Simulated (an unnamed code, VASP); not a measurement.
## Ti2C in VASP and in the unnamed code

```
CELL_PARAMETERS angstrom
1.57092 0.90697 4.90818
-1.57092 0.90697 4.90818
0.00000 -1.81394 4.90818
ATOMIC_POSITIONS crystal
Ti 0.75450 0.75450 0.75450
Ti 0.24550 0.24550 0.24550
C 0.50000 0.50000 0.50000
```

Change from the starting cell: volume scaled by 1.06.

Alike in both runs: task single point; functional PBE; k mesh 10 × 10 × 10; occupations fermi-dirac, width 0.05 eV; no spin polarisation.

```csv
,VASP,unnamed code
version,VASP 6.6.1,unnamed code
potentials or method,"VASP PAW PBE potentials, release 64 (Ti_sv, C)",unnamed-code PAW
plane-wave cutoff (eV),520,420
valence electrons in the cell,28,28
```

The unnamed code gave:

| Property | Result |
| --- | --- |
| gap on the k mesh at the Fermi level (eV) | none |
| pressure (GPa) | -9.0 |
| largest component of the traceless stress (GPa) | 0.50 |
| rms of the force components (eV/Å) | 0.262 |

Problem. Estimate VASP's values.

Solution. gap on the k mesh at the Fermi level (eV): none; pressure (GPa): -8.9; largest component of the traceless stress (GPa): 0.47; rms of the force components (eV/Å): 0.250.

Atom by atom the forces differ by 0.013 eV/Å (rms over components). A gap of «none» marks a metal or a gap that the smearing closes.

How long it took:

- unnamed code: 2 s of wall time on 2 threads of an Arm Neoverse V2, started by `dft run input.yaml --threads 2 --pin off --max-ram 5120MiB --backend cpu --events-out ev --progress --plain --runs-dir out`.

Each time is that of a single run on a host shared with other jobs, which can slow it. A time includes anything else that the run computed. The unnamed code was a development build. These times show the scale of the cost.
